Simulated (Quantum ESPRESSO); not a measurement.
**K2S in Quantum ESPRESSO: the effect of functional**

Crystal: K2S.

```
K S
1.0
     0.00000    3.70694    3.70694
     3.70694    0.00000    3.70694
     3.70694    3.70694    0.00000
K S
2 1
Cartesian
  1.8535 1.8535 1.8535
  5.5604 5.5604 5.5604
  0.0000 0.0000 0.0000
```

The cell is a database's computed one.

Alike in all runs:

| Item | Value |
| --- | --- |
| Program | Quantum ESPRESSO 7.5 |
| Task | dielectric tensor |
| k mesh | 4 × 4 × 4, shifted |
| Occupations | fermi-dirac, width 0.05 eV |
| Spin | no spin polarisation |

Question: One run gave: pressure 1.2 GPa; dielectric constant 3.05 mean. Which functional did it use?
A. LDA
B. PBEsol
C. WC
D. PBE
E. BLYP

Answer: E.

```tsv
functional	potentials or basis	cutoff	pressure (GPa)	dielectric constant (mean)
LDA	PseudoDojo 0.4.1 SR LDA standard	980 eV	-1.8	3.22
PBE	PseudoDojo 0.4.1 SR PBE standard	1007 eV	0.4	3.10
PBEsol	PseudoDojo 0.4.1 SR PBEsol standard	1007 eV	-0.6	3.15
WC	PseudoDojo 0.4.1 SR PBE standard	1007 eV	-0.5	3.14
BLYP	PseudoDojo 0.4.1 SR PBE standard	1007 eV	1.2	3.05
AM05	PseudoDojo 0.4.1 SR PBE standard	1007 eV	0.0	3.08
```

Caveats: the potentials were made for another functional, which shifts forces and pressure (some runs).

Run times: 6 timed runs behind this (inputs of 3 atoms) took 3 to 6.2 min of wall time each (median 5.5 min), on one thread of Intel Xeon Platinum 8375C (Ice Lake). The hosts were shared with other jobs, which can slow a run.
